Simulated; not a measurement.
## Epitaxial strain in TaN: moduli and critical thickness

Theory: DFT PBEsol, scalar-relativistic, plane waves, PAW. (420 eV cutoff, 24×24×18 k-mesh, Gaussian smearing of 0.10 eV, no spin polarisation)

The relaxed crystal:

```xyz
2
Lattice="2.9240 0.0000 0.0000 -1.4620 2.5322 0.0000 0.0000 0.0000 2.8707" Properties=species:S:1:pos:R:3 pbc="T T T"
Ta    0.0000    1.6882    1.4354
N     0.0000    0.0000    0.0000
```

The a-b plane is strained alike in both directions, as on a substrate, while c and the atoms relax within the symmetry that the strain leaves. Stress is positive in compression; energies are free energies at the smearing used, per atom. In a metal the modulus and the response of c depend on the k mesh and the smearing, and in simple metals such as Al they can be off by tens of per cent.

Spin–orbit coupling is left out, which can shift energies with elements as heavy as these.

```csv
strain (%),c (Å),σ in plane (GPa),ΔE (meV/atom)
-4.5,2.9260,44.50,123.19
-3.0,2.9060,28.01,52.95
-1.5,2.8876,13.20,12.80
+0.0,2.8707,0.00,0.00
+1.5,2.8554,-11.72,11.98
+3.0,2.8416,-22.03,46.30
+4.5,2.8291,-31.05,100.65
```

Get the biaxial modulus twice, from the stresses and from the energies of the innermost pair.

From stress: M = −Δσ/Δε = (13.20 − (-11.72)) / 0.030 = 831 GPa. Two in-plane directions each store σε/2, so the energy density is Mε²: M = (mean ΔE)/(V ε²) = 12.39 meV / (10.628 Å³ × 0.015²) × 0.16022 GPa Å³/meV = 830 GPa. The two agree.

How well does Mε², with M from the stresses, predict the outermost points?

111.6 meV predicted against 123.2 computed at -4.5 %; 111.6 meV predicted against 100.6 computed at +4.5 %. Compression costs more than stretching, the usual sign of bonds that stiffen as they shorten.

How does c respond, and up to what thickness can a film with 1 % or 2 % misfit stay coherent on a thick substrate?

c answers with ε_c = −0.37 ε. In an isotropic solid that ratio is 2ν/(1 − ν), so ν = r/(2 + r) = 0.16. A film of thickness h stores Mε²h per area, 83.1 mJ/m² per nm at 1 %. The Matthews–Blakeslee balance for pure edge misfit dislocations, h = b/(8πf(1 + ν)) × (ln(h/b) + 1), with b taken as the in-plane vector a = 2.92 Å, solved by iteration, gives 3.5 nm at f = 1 % and 1.2 nm at 2 %. This is an isotropic estimate in which the moduli cancel; the real Burgers vector, glide system, anisotropy and slow kinetics can shift it by a factor of a few, mostly upward.

This form isn't the usual stable structure of the compound.

Wall times with 2 atoms in the input, where recorded: PBEsol single point, 8.7 s; PBEsol cell relaxation (6 runs), 80 s to 1.8 min each. They ran on one thread of Intel Xeon Platinum 8488C (Sapphire Rapids). Launch command: `dft run input.yaml --threads 1 --pin off --max-ram 2560MiB --backend cpu --events-out ev --progress --plain --runs-dir out`. This isn't a like-for-like benchmark. The hosts were shared with other jobs. The program was a development build.
